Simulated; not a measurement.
# InTe: the effect of functional

The system is InTe.

```
Te In
1.0
     3.93345    0.00000    0.00000
     0.00000    3.93345    0.00000
     0.00000    0.00000    3.93345
Te In
1 1
Cartesian
  1.9667 1.9667 1.9667
  0.0000 0.0000 0.0000
```

The cell comes from a database or a generator and needn't be the stable form of this composition.

The cell isn't the ideal one: volume scaled by 1.04.

Alike in all runs:

* Program: an electronic-structure code
* Task: single point
* Potentials or basis: built-in PAW
* Cutoff: 420 eV (not typed: the program's choice for these potentials)
* k mesh: 7 × 7 × 7
* Occupations: fermi-dirac, width 0.05 eV
* Spin: no spin polarisation

One run gave: pressure -3.8 GPa. Which functional did it use?
A. LDA
B. PBEsol
C. PBE

B.

```tsv
functional	pressure (GPa)
LDA	-4.8
PBE	-1.3
PBEsol	-3.8
```

Caveats: the PAW data sets come from PBE, with cores solved anew for the run's functional, which leaves a small shift of forces and pressure (some runs).

Wall-clock times with 2 atoms in the input: LDA single point, 1.8 s; PBE single point, 2.1 s; PBEsol single point, 2.3 s. They ran on 2 threads of Intel Xeon at 2.5 GHz (Skylake/Cascade Lake). This isn't a like-for-like benchmark. The hosts were shared with other jobs. The program was a development build.
